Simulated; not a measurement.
**LiHF2: the band gap up the ladder of functionals**

One table from this session's results is given with a row withheld; the runs are named, their logs left out.

The runs shown are made with an electronic-structure code. PAW datasets, plane waves. No spin polarisation and no zero-point or thermal motion.

### The system as given

The cell was relaxed beforehand with r2SCAN+rVV10.

It is trigonal, R-3m (No. 166); conventional cell a = 2.935 Å, c = 13.094 Å, 8.14 Å³ an atom. Around Li lie 6 F at 1.99 Å; around H lie 2 F at 1.13 Å; around F lie 1 H at 1.13 Å.

The structure in full:

Space group R-3m:H (No. 166). a = 2.935 Å, b = 2.935 Å, c = 13.094 Å, α = 90.00°, β = 90.00°, γ = 120.00°
```
atom  site  symmetry       x       y       z
  Li    3a       -3m  0.0000  0.0000  0.0000
   H    3b       -3m  0.3333  0.6667  0.1667
   F    6c        3m  0.3333  0.6667  0.2533
```

The first run:

Contents of input.yaml:

```yaml
crystal:
  lattice:
    - [2.52911852, -1.4676188544, -0.2569565582]
    - [2.52911852, 1.4676188544, -0.2569565582]
    - [-2.9271904131, 0.0, 4.6845712252]
  atoms:
    - { symbol: Li, position: [0.0, 0.0, 0.0] }
    - { symbol: H, position: [0.0, 0.0, 0.5] }
    - { symbol: F, position: [0.1734010955, 0.1734010955, 0.7597943818] }
    - { symbol: F, position: [0.8265989045, 0.8265989045, 0.2402056182] }
kpoints:
  mp_grid: { grid: [10, 10, 6] }
  band_path:
    path:
      - [[0.0, 0.0, 0.0], [0.3459426206618, -0.3459426206618, -1.264795475893e-18]]
      - [[0.6540573793382, 0.3459426206618, -1.0], [0.5, 0.5, -1.0], [0.0, 0.0, 0.0], [0.5, 0.5, -0.5], [0.6918294588973, 0.3081705411027, -0.5]]
      - [[0.3081705411027, -0.3081705411027, 0.5], [4.23481955217e-18, 4.23481955217e-18, 0.5], [0.0, 0.0, 0.0]]
      - [[0.5, 2.038601155572e-17, 9.279092312883e-17], [0.0, 0.0, 0.0], [0.5, 7.51622617697e-19, -0.5]]
    npoints: 10
hamiltonian:
  xc: pbe
scf:
  occupations: { method: fermi_dirac, width: 0.02 }
  n_extra_bands: 5
output:
  forces: true
  stress: true
  eigenvalues: true
  write_density: true
  write_potential: true
  elf: true
  volumetric_format: npy
```

Run with:

```console
> dft run input.yaml --threads 2 --pin off --max-ram 2211MiB --backend cpu --events-out ev --progress --plain --runs-dir out
```

Among the steps run: PBE band path; r2SCAN at the same geometry; HSE06 at the same geometry; Single point with PBE0; Single point with LDA; One-shot GW from PBE; G0W0 on PBE; Single point with DDH-PBE0; Single point with LC-ωPBE; Single point with Hartree-Fock.

One table of the session follows, with a row left open; its other results are not shown here.

```
                     level  gap (eV)
                       PBE      8.46
                    r2SCAN      9.23
                     HSE06     10.76
                      PBE0     11.54
                       LDA         ?
 G0W0@PBE (97 empty bands)     12.72
G0W0@PBE (241 empty bands)     12.95
                  DDH-PBE0     14.72
                   LC-ωPBE     16.59
              Hartree-Fock     20.42
```

**Question.** Estimate the row for LDA.

As computed: gap (eV): 8.09. In the column «gap (eV)» it is the lowest.

Meshes: PBE 10×10×6, r2SCAN 10×10×6, HSE06 8×8×4, PBE0 8×8×4, LDA 10×10×6, DDH-PBE0 8×8×4, LC-ωPBE 8×8×4, Hartree-Fock 8×8×4.

In words: LDA gives the least gap, 8.09 eV, and Hartree-Fock the largest, 20.42 eV. PBE reaches 65 % of the G0W0@PBE value, and r2SCAN 71 %. PBE0 lies 0.78 eV above HSE06, which differs from it by screening the long-range exchange. Hartree-Fock lies above G0W0@PBE by 7.5 eV. The levels disagree on whether the gap is direct. G0W0 values are finite-basis, finite-mesh values.

Limits of these values: Warnings in the runs' records: stress scf threshold loose, stress exchange threshold loose.

Cost: 10 timed runs behind this (inputs of 4 atoms) needed 1.6 s to 6.9 min of wall time each (median 38 s), on 2 threads of Intel Xeon 6975P-C (Granite Rapids). Among them: LDA single point, 1.6 s; PBE band structure, 2 s; r2SCAN single point, 3 s; LC-wPBE single point, 27 s; PBE0 single point, 37 s; HSE06 single point, 39 s. The times give a sense of scale, and aren't a controlled comparison. The hosts were shared with other jobs. The program was a development build.
